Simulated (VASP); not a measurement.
Crystal: Zr.

```xyz
1
Lattice="-1.8100 1.8100 1.8100 1.8100 -1.8100 1.8100 1.8100 1.8100 -1.8100" Properties=species:S:1:pos:R:3 pbc="T T T"
Zr    0.0000    0.0000    0.0000
```

This isn't the form of Zr at room conditions, which is hcp.

Base run:

| Item | Value |
| --- | --- |
| Program | VASP 6.6.1 |
| Functional | r2SCAN |
| Potentials or basis | VASP PAW PBE potentials, release 64 (Zr_sv) |
| Cutoff | 520 eV |
| k mesh | 7 × 7 × 7 |
| Occupations | fermi-dirac, width 0.05 eV |
| Spin | spin-orbit coupling, no magnetisation |

Its results: pressure -0.9 GPa.

The run is repeated on the same cell with these changes: functional from r2SCAN to SCAN; further incar settings from ALGO = Normal; EDIFF = 1e-06 to ALGO = Normal; EDIFF = 1e-06; NBANDS = 23. What comes out?

Pressure -2.2 GPa.

Caveats: the PAW data sets were made with another functional, which shifts forces and pressure a little.

Wall-clock times: r2SCAN band structure with spin-orbit coupling, 2.8 min; SCAN band structure with spin-orbit coupling, 3.9 min. They ran on one MPI rank of Intel Xeon 6975P-C (Granite Rapids). This isn't a like-for-like benchmark. The hosts were shared with other jobs.
